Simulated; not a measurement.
A crystal relaxed with r2SCAN in a PAW code has space group P6_3/m (No. 176) and a = 7.552 Å, c = 4.376 Å.

```
atom  site       x       y       z
  Xx    2c  0.6667  0.3333  0.7500
  Cl    6h  0.6102  0.6965  0.7500
```

r2SCAN gives an indirect gap of 4.34 eV, from M to A; the least direct gap is 4.42 eV at M. A second conduction valley, at L, lies only 39 meV higher, so their order isn't settled. The HSE06 gap is indirect, 5.76 eV (M to Γ), below the direct gap of 5.78 eV at Γ. Meshes: r2SCAN 6×6×6, HSE06 3×3×4.

**Question.** Which element is Xx?
A. La
B. Y
C. Lu
D. Sc

**Answer.** A. Xx is La: LaCl3 (P6_3/m) from a database structure. La is surrounded by 9 Cl at 2.96–2.98 Å; Cl is surrounded by 3 La at 2.96–2.98 Å.

No spin polarisation and no zero-point or thermal motion.

Spin-orbit coupling is left out.

The meshes of the hybrids are coarse, so their gaps aren't converged to the digits shown.

Run times: 7 timed runs behind this (inputs of 8 atoms) needed 7.1 to 47 s of wall time each (median 25 s), on 2 threads of AMD EPYC 7R13 (Zen 3), plus one NVIDIA H100 GPU for 2 of the runs. The hosts were shared, so the times are rough. The program was a development build.
